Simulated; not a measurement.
Bands of CaHg₂

```
CELL_PARAMETERS angstrom
5.40581 0.00000 0.00000
-2.70290 4.68157 0.00000
0.00000 0.00000 3.58987
ATOMIC_POSITIONS crystal
Ca 0.00000 0.00000 0.00000
Hg 0.66667 0.33333 0.94683
Hg 0.33333 0.66667 0.05317
```

Atoms are numbered in the order listed.

Conventional cell: a = 5.406 Å, b = 5.406 Å, c = 3.590 Å, α = 90.00°, β = 90.00°, γ = 120.00°. Ca (atom 1) has 6 Hg at 3.13 Å and 2 Ca at 3.59 Å as nearest neighbours. Around Hg (atom 2) lie 3 Ca at 3.13 Å and 5 Hg at 3.14 to 3.59 Å.

Structure from Materials Project entry mp-1009651 (possibly hypothetical), not relaxed further.

No spin–orbit coupling, which matters for the heavy atoms here.

Theory: DFT, r2SCAN, all-electron LAPW, scalar-relativistic.

Sampling and basis: a Γ-centred 9×9×11 k mesh, Fermi–Dirac smearing of 0.05 eV, basis error target 1 meV/atom, no spin polarisation.

Points in fractions of the reciprocal vectors of this cell: Γ (0, 0, 0), M (0.5, 0, 0), K (0.333, 0.333, 0), A (0, 0, 0.5), L (0.5, 0, 0.5), H (0.333, 0.333, 0.5). The path joins them by straight lines in the order Γ–M–K–Γ–A–L–H–A–L; legs that retrace an earlier one aren't tabulated. Energies are in eV from the Fermi level.

Q: Metal or insulator at this level of theory?

A: No gap opens: metallic or semimetallic.

Q: Tabulate bands 37 to 42, counted from the lowest band of the run, along the path.

A: 
```json
{"k (1/Å)": "0.00", "point": "Γ", "band 37": "-7.03", "band 38": "-1.41", "band 39": "-0.45", "band 40": "-0.45", "band 41": "0.52", "band 42": "3.11"}
{"k (1/Å)": "0.17", "point": "", "band 37": "-7.02", "band 38": "-2.33", "band 39": "-0.48", "band 40": "0.34", "band 41": "0.65", "band 42": "2.83"}
{"k (1/Å)": "0.34", "point": "", "band 37": "-6.96", "band 38": "-3.46", "band 39": "-0.55", "band 40": "0.06", "band 41": "1.68", "band 42": "2.78"}
{"k (1/Å)": "0.50", "point": "", "band 37": "-6.41", "band 38": "-4.51", "band 39": "-0.61", "band 40": "-0.28", "band 41": "1.76", "band 42": "2.57"}
{"k (1/Å)": "0.67", "point": "M", "band 37": "-5.83", "band 38": "-5.23", "band 39": "-0.63", "band 40": "-0.42", "band 41": "1.73", "band 42": "2.49"}
{"k (1/Å)": "0.77", "point": "", "band 37": "-5.81", "band 38": "-5.21", "band 39": "-1.25", "band 40": "0.18", "band 41": "1.76", "band 42": "2.45"}
{"k (1/Å)": "0.86", "point": "", "band 37": "-5.74", "band 38": "-5.17", "band 39": "-1.89", "band 40": "0.71", "band 41": "1.86", "band 42": "2.35"}
{"k (1/Å)": "0.96", "point": "", "band 37": "-5.59", "band 38": "-5.19", "band 39": "-2.34", "band 40": "1.00", "band 41": "2.01", "band 42": "2.24"}
{"k (1/Å)": "1.06", "point": "K", "band 37": "-5.37", "band 38": "-5.37", "band 39": "-2.50", "band 40": "1.07", "band 41": "2.13", "band 42": "2.13"}
{"k (1/Å)": "1.25", "point": "", "band 37": "-6.12", "band 38": "-4.68", "band 39": "-2.03", "band 40": "0.89", "band 41": "2.04", "band 42": "2.23"}
{"k (1/Å)": "1.45", "point": "", "band 37": "-6.85", "band 38": "-3.71", "band 39": "-1.15", "band 40": "0.56", "band 41": "1.92", "band 42": "2.37"}
{"k (1/Å)": "1.64", "point": "", "band 37": "-7.02", "band 38": "-2.50", "band 39": "-0.55", "band 40": "0.44", "band 41": "0.78", "band 42": "2.75"}
{"k (1/Å)": "1.83", "point": "Γ", "band 37": "-7.03", "band 38": "-1.41", "band 39": "-0.45", "band 40": "-0.45", "band 41": "0.52", "band 42": "3.11"}
{"k (1/Å)": "2.05", "point": "", "band 37": "-7.06", "band 38": "-1.28", "band 39": "-0.30", "band 40": "-0.30", "band 41": "0.67", "band 42": "2.76"}
{"k (1/Å)": "2.27", "point": "", "band 37": "-6.56", "band 38": "-0.95", "band 39": "0.08", "band 40": "0.08", "band 41": "0.59", "band 42": "2.29"}
{"k (1/Å)": "2.49", "point": "", "band 37": "-5.60", "band 38": "-1.26", "band 39": "0.29", "band 40": "0.49", "band 41": "0.49", "band 42": "1.98"}
{"k (1/Å)": "2.71", "point": "A", "band 37": "-4.96", "band 38": "-2.04", "band 39": "0.66", "band 40": "0.66", "band 41": "0.70", "band 42": "1.88"}
{"k (1/Å)": "2.88", "point": "", "band 37": "-4.90", "band 38": "-1.98", "band 39": "-0.50", "band 40": "0.72", "band 41": "1.75", "band 42": "1.87"}
{"k (1/Å)": "3.04", "point": "", "band 37": "-4.68", "band 38": "-2.01", "band 39": "-1.25", "band 40": "0.89", "band 41": "1.66", "band 42": "1.85"}
{"k (1/Å)": "3.21", "point": "", "band 37": "-4.27", "band 38": "-2.69", "band 39": "-1.14", "band 40": "1.12", "band 41": "1.17", "band 42": "1.81"}
{"k (1/Å)": "3.38", "point": "L", "band 37": "-3.84", "band 38": "-3.26", "band 39": "-0.96", "band 40": "0.80", "band 41": "1.35", "band 42": "1.78"}
{"k (1/Å)": "3.48", "point": "", "band 37": "-3.81", "band 38": "-3.24", "band 39": "-0.91", "band 40": "0.69", "band 41": "0.90", "band 42": "1.87"}
{"k (1/Å)": "3.57", "point": "", "band 37": "-3.73", "band 38": "-3.22", "band 39": "-0.77", "band 40": "0.28", "band 41": "0.43", "band 42": "2.03"}
{"k (1/Å)": "3.67", "point": "", "band 37": "-3.59", "band 38": "-3.24", "band 39": "-0.53", "band 40": "-0.18", "band 41": "0.11", "band 42": "2.16"}
{"k (1/Å)": "3.77", "point": "H", "band 37": "-3.39", "band 38": "-3.39", "band 39": "-0.36", "band 40": "-0.22", "band 41": "-0.22", "band 42": "2.21"}
{"k (1/Å)": "3.96", "point": "", "band 37": "-4.01", "band 38": "-2.82", "band 39": "-0.85", "band 40": "0.09", "band 41": "0.56", "band 42": "2.10"}
{"k (1/Å)": "4.15", "point": "", "band 37": "-4.57", "band 38": "-2.12", "band 39": "-1.25", "band 40": "0.68", "band 41": "1.40", "band 42": "1.95"}
{"k (1/Å)": "4.35", "point": "", "band 37": "-4.87", "band 38": "-1.96", "band 39": "-0.65", "band 40": "0.72", "band 41": "1.81", "band 42": "1.84"}
{"k (1/Å)": "4.54", "point": "A", "band 37": "-4.96", "band 38": "-2.04", "band 39": "0.66", "band 40": "0.66", "band 41": "0.70", "band 42": "1.88"}
```

Timing: the run behind this (3 atoms in its input) took 61 s (wall time) on one thread (processor not recorded). Command: `dft run input.yaml --threads 1 --pin off --max-ram 3072MiB --backend cpu --events-out ev --progress --plain --runs-dir out`. The program was a development build.
